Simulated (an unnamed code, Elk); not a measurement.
## Density of states of TiGa3

```
Ti Ga
1.0
    -1.89450    1.89450    4.36700
     1.89450   -1.89450    4.36700
     1.89450    1.89450   -4.36700
Ti Ga
1 3
Cartesian
  0.0000 0.0000 0.0000
  0.0000 0.0000 4.3670
  0.0000 1.8945 2.1835
  1.8945 0.0000 2.1835
```

The cell is COD entry 1522707, as deposited and not checked against the literature; nothing was relaxed.

Spin polarisation is left out, and whether a magnetic state lies lower isn't shown here.

The calculation used DFT, PBE, all-electron APW+lo, Dirac cores, scalar-relativistic bands in Elk 11.2.3 with local patches.

Numerical set-up: a Γ-centred 12×12×12 k mesh, Fermi–Dirac smearing of 0.0816 eV, R·Kmax = 8 on the mean sphere radius, lmax = 10, no spin polarisation; the unnamed code's LAPW agrees with Elk's plain run of this crystal in finding no gap (where the two part, Elk's levels and gaps are left out).

States per eV and cell, averaged over 0.6 eV, from -11.3 to 6.4 eV, with energies (bin centres) from the Fermi level; empty bins are left out. The partial columns, the largest 3 alone, are parts inside the muffin-tin spheres by angular momentum, or the part between the spheres (interstitial), summed over atoms of an element.

```
E (eV)  total  interstitial  Ti d  Ga p
 -11.1   0.14          0.07  0.00  0.00
 -10.5   0.36          0.16  0.00  0.01
 -10.0   0.52          0.24  0.00  0.02
  -9.4   0.62          0.28  0.00  0.04
  -8.8   0.73          0.33  0.00  0.05
  -8.2   0.69          0.31  0.01  0.06
  -7.6   0.86          0.38  0.02  0.09
  -7.1   0.95          0.41  0.03  0.11
  -6.5   0.74          0.32  0.03  0.09
  -5.9   0.86          0.37  0.03  0.11
  -5.3   1.22          0.51  0.05  0.15
  -4.8   1.12          0.46  0.06  0.14
  -4.2   0.94          0.38  0.06  0.13
  -3.6   0.97          0.44  0.07  0.23
  -3.0   1.46          0.68  0.15  0.39
  -2.4   1.60          0.73  0.20  0.42
  -1.9   2.08          0.91  0.38  0.54
  -1.3   2.85          1.14  0.78  0.68
  -0.7   2.45          0.89  0.93  0.45
  -0.1   1.80          0.56  0.87  0.26
   0.5   1.12          0.28  0.67  0.11
   1.0   1.77          0.42  1.00  0.17
   1.6   4.11          0.87  2.50  0.34
   2.2   3.64          0.82  1.87  0.37
   2.8   3.00          0.66  1.44  0.31
   3.3   2.20          0.60  0.82  0.34
   3.9   2.01          0.62  0.63  0.38
   4.5   1.88          0.61  0.51  0.41
   5.1   1.87          0.67  0.38  0.48
   5.7   1.82          0.67  0.29  0.53
   6.2   2.04          0.74  0.33  0.62
```

Which of the resolved shells contributes most within 0.3 eV of the Fermi level?

Ti d, with 52 % of all states there; Ga p follows with 13 %.

Where is the centre of the filled Ti d states between -15 eV and the top of the filled states?

-1.57 eV from the Fermi level.

Wall-clock times with 4 atoms in the input: unnamed code, 3.5 min, on one thread (processor not recorded). The unnamed code was a development build.
